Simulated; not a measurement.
**Trial inputs on TaMo**

All trials start from this input:

```yaml
crystal:
  lattice:
    - [1.60970798, -2.3293974034, 0.0]
    - [1.60970798, 2.3293974034, 0.0]
    - [0.0, 0.0, 4.4599889633]
  atoms:
    - { symbol: Ta, position: [0.5, 0.5, 0.5] }
    - { symbol: Mo, position: [0.0, 0.0, 0.0] }
basis:
  ecutwfc: 420
kpoints:
  mp_grid: { grid: [6, 6, 4] }
hamiltonian:
  xc: pbe
scf:
  occupations: { method: gaussian, width: 0.1 }
output:
  forces: true
  stress: true
  eigenvalues: true
```

Command:

```bash
dft run input.yaml --threads 1 --pin off --max-ram 1331MiB --backend cpu --events-out ev --progress --plain --runs-dir out
```

The run converges in 6 SCF iterations on 39 irreducible k-points: pressure 3.05 GPa, no gap.

These settings were drawn at random to show what each does; none of the numbers is a converged property of the crystal. Each trial's input is given as a difference from the reference's; energies are extrapolated to zero smearing where there is one, and pressure is positive in compression. Charged cells sit in a uniform background, and their pressures hang on that convention.

Trial 1 (volume scaled):

```diff
 crystal:
   lattice:
-    - [1.60970798, -2.3293974034, 0.0]
-    - [1.60970798, 2.3293974034, 0.0]
-    - [0.0, 0.0, 4.4599889633]
+    - [1.6716798384, -2.4190764556, 0.0]
+    - [1.6716798384, 2.4190764556, 0.0]
+    - [0.0, 0.0, 4.6316932773]
 basis:
-  ecutwfc: 420
+  ecutwfc: "9 Ha"
 hamiltonian:
+  dispersion: d3bj
 scf:
-  occupations: { method: gaussian, width: 0.1 }
+  occupations: { method: cold, width: "0.005 Ry" }
```

What does the program give?

The run converges in 6 SCF iterations on 39 irreducible k-points: pressure -23.60 GPa (unreliable at so low a cutoff), no gap. It warns that the cutoff lies under the recommended one, 420 eV for these potentials.

Trial 2:

```diff
 basis:
-  ecutwfc: 420
+  ecutwfc: 410
 scf:
+  n_extra_bands: 8
```

How does this run end?

The run converges in 7 SCF iterations on 39 irreducible k-points: energy 0.23 meV per atom above the reference, pressure 3.05 GPa, no gap. It warns that the cutoff lies under the recommended one, 420 eV for these potentials.

Trial 3:

```diff
 crystal:
   lattice:
-    - [1.60970798, -2.3293974034, 0.0]
-    - [1.60970798, 2.3293974034, 0.0]
-    - [0.0, 0.0, 4.4599889633]
+    - [1.502987027, -2.1749622426, 0.0]
+    - [1.502987027, 2.1749622426, 0.0]
+    - [0.0, 0.0, 4.1642991373]
 kpoints:
-  mp_grid: { grid: [6, 6, 4] }
+  mp_grid: { kspacing: 1.4 }
 scf:
-  occupations: { method: gaussian, width: 0.1 }
+  occupations: { method: fixed }
+  max_iter: 92
 output:
+  dos: {}
```

How does this run end?

The program refuses the input:

```text
Error: inconsistent input (scf.occupations.method, magnetization): a σ = 0 step fill (method: fixed, or a smearing width below the step floor) cannot realise an odd electron count (27) without a locked total moment — the per-k integer fill puts the same N_el/2 bands in each spin channel …
```

Next try, with these keys changed back:

```diff
 scf:
-  occupations: { method: fixed }
+  occupations: { method: gaussian, width: 0.1 }
```

The run converges in 6 SCF iterations on 6 irreducible k-points: energy 37.5 meV per atom above the reference, pressure 48.31 GPa, no gap.

Trial 4:

```diff
+total_charge: -0.1
 scf:
+  mixing: { algorithm: simple }
+  max_iter: 71
```

What does the program give?

The program refuses the input:

```text
Error: YAML parse error: error: line 18 column 24: unknown variant `simple`, expected one of auto, anderson, broyden, msr1
```

Next try, with these keys changed back:

```diff
 scf:
-  mixing: { algorithm: simple }
```

The run converges in 7 SCF iterations on 39 irreducible k-points: pressure 0.70 GPa (with the neutralising background of the charged cell), no gap.

Trial 5:

```diff
 hamiltonian:
-  xc: pbe
+  xc: lda
```

What does the program give?

The run converges in 7 SCF iterations on 39 irreducible k-points: pressure -9.54 GPa, no gap.

Trial 6:

```diff
 crystal:
   atoms:
-    - { symbol: Ta, position: [0.5, 0.5, 0.5] }
-    - { symbol: Mo, position: [0.0, 0.0, 0.0] }
+    - { symbol: Ta, position: [0.5, 1.301, 0.942] }
+    - { symbol: Mo, position: [0.0, 0.801, 0.442] }
+  symmetry: { detect: false }
 basis:
-  ecutwfc: 420
+  ecutwfc: high
+  ecutrho_ratio: 5
 kpoints:
-  mp_grid: { grid: [6, 6, 4] }
+  mp_grid: { grid: [2, 2, 1] }
 hamiltonian:
-  xc: pbe
+  xc: r2scan
 scf:
-  occupations: { method: gaussian, width: 0.1 }
+  occupations: { method: methfessel_paxton, width: 0.029 }
+  max_iter: 92
+magnetization:
+  spin_polarized: true
+  initial_magnetization: 4.0
```

How does this run end?

The program refuses the input:

```text
Error: YAML parse error: error: line 11 column 12: expected `<number> [<unit>]`, got `high`
```

Next try, with these keys changed back:

```diff
 basis:
-  ecutwfc: high
+  ecutwfc: 500
```

The run converges in 19 SCF iterations on 4 irreducible k-points: pressure -17.61 GPa, gap on the sampled k-points 0.87 eV (the reference is a metal, so it comes from the sampling or the changed settings), cell moment 0.00 μB. It warns that the count of filled bands differs between k-points; that the starting moments were lost; that the state wasn't tested for a lower one.

Trial 7:

```diff
 basis:
-  ecutwfc: 420
+  ecutwfc: "13 Ha"
 scf:
-  occupations: { method: gaussian, width: 0.1 }
+  occupations: { method: fermi_dirac, width: "0.005 Ry" }
+  mixing: { algorithm: msr1, beta: 0.51, ndim: 20 }
+  max_iter: 55
```

How does this run end?

The run converges in 7 SCF iterations on 39 irreducible k-points: energy 3.36 meV per atom above the reference, pressure 3.04 GPa, no gap. It warns that the cutoff lies under the recommended one, 420 eV for these potentials.

Trial 8:

```diff
 scf:
-  occupations: { method: gaussian, width: 0.1 }
+  occupations: { method: fermi_dirac, width: "1000 K" }
```

What happens?

The run converges in 6 SCF iterations on 39 irreducible k-points: energy 0.21 meV per atom below the reference, pressure 3.01 GPa, no gap.